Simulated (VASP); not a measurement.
## ZrAs2: core levels with PBEsol

The system is ZrAs2.

```
Zr As
1.0
     6.80100    0.00000    0.00000
     0.00000    3.68900    0.00000
     0.00000    0.00000    9.02700
Zr As
4 8
Direct
  0.77500 0.75000 0.84100
  0.22500 0.25000 0.15900
  0.72500 0.25000 0.34100
  0.27500 0.75000 0.65900
  0.91900 0.75000 0.14800
  0.08100 0.25000 0.85200
  0.58100 0.25000 0.64800
  0.41900 0.75000 0.35200
  0.87800 0.75000 0.54100
  0.12200 0.25000 0.45900
  0.62200 0.25000 0.04100
  0.37800 0.75000 0.95900
```

* Program: VASP 6.6.1
* Task: core levels
* Functional: PBEsol
* Potentials or basis: VASP PAW PBE potentials, release 64 (Zr_sv, As)
* Cutoff: 520 eV
* k mesh: 5 × 8 × 4
* Occupations: methfessel-paxton, width 0.1 eV
* Spin: no spin polarisation
* Further INCAR settings: ALGO = Normal; EDIFF = 1e-06; NELECT = 89.0

| Quantity | Value |
| --- | --- |
| Largest force | 0.612 eV/Å |
| Band gap on the k mesh | none (metal or under the smearing width) |

Forces in eV/Å, atoms in the order of the input:
```
Zr  -0.495  0.000 -0.308
Zr   0.395  0.000  0.301
Zr   0.267  0.000 -0.364
Zr  -0.321  0.000  0.399
As  -0.239  0.000 -0.198
As  -0.333  0.000  0.176
As   0.467  0.000  0.333
As  -0.092  0.000 -0.090
As  -0.097  0.000  0.604
As   0.008  0.000 -0.171
As   0.374  0.000 -0.241
As   0.067  0.000 -0.443
```

Levels at points of the mesh, in eV from the Fermi level:
```tsv
k point	band 41	band 42	band 43	band 44	band 45	band 46	band 47	band 48
(0.00, 0.00, 0.00)	-1.68	-1.27	-0.91	-0.70	-0.21	-0.06	0.33	0.42
(0.00, 0.50, 0.00)	-2.07	-1.94	-1.89	-1.86	0.19	0.20	0.92	1.12
(0.00, 0.00, 0.50)	-1.80	-1.74	-0.54	-0.53	-0.22	-0.05	0.23	0.55
(0.00, 0.50, 0.50)	-1.83	-1.79	-1.42	-1.23	0.36	0.62	0.86	0.87
```

Core levels (eV, on the scale of the bands):
```tsv
atom	levels
1 Zr	1s -17850.1, 2s -2495.9, 2p -2228.9, 3s -415.7, 3p -328.5, 3d -186.6
2 Zr	1s -17808.7, 2s -2455.9, 2p -2188.5, 3s -391.2, 3p -304.1, 3d -161.2
3 Zr	1s -17808.7, 2s -2455.9, 2p -2188.5, 3s -391.2, 3p -304.1, 3d -161.2
4 Zr	1s -17808.8, 2s -2456.0, 2p -2188.5, 3s -391.3, 3p -304.2, 3d -161.3
5 As	1s -11704.1, 2s -1472.7, 2p -1289.5, 3s -176.6, 3p -120.0, 3d -27.0
6 As	1s -11704.2, 2s -1472.8, 2p -1289.6, 3s -176.7, 3p -120.1, 3d -27.1
```

Run time: 16 min on 1 thread of AMD EPYC 7R43 64-Core Processor (Zen 3) (shared host), peak memory 0.65 GiB.

Caveat: the cell is charged against a uniform background, so pressure and absolute levels hang on convention; the PAW data sets were made with another functional, which shifts forces and pressure a little.
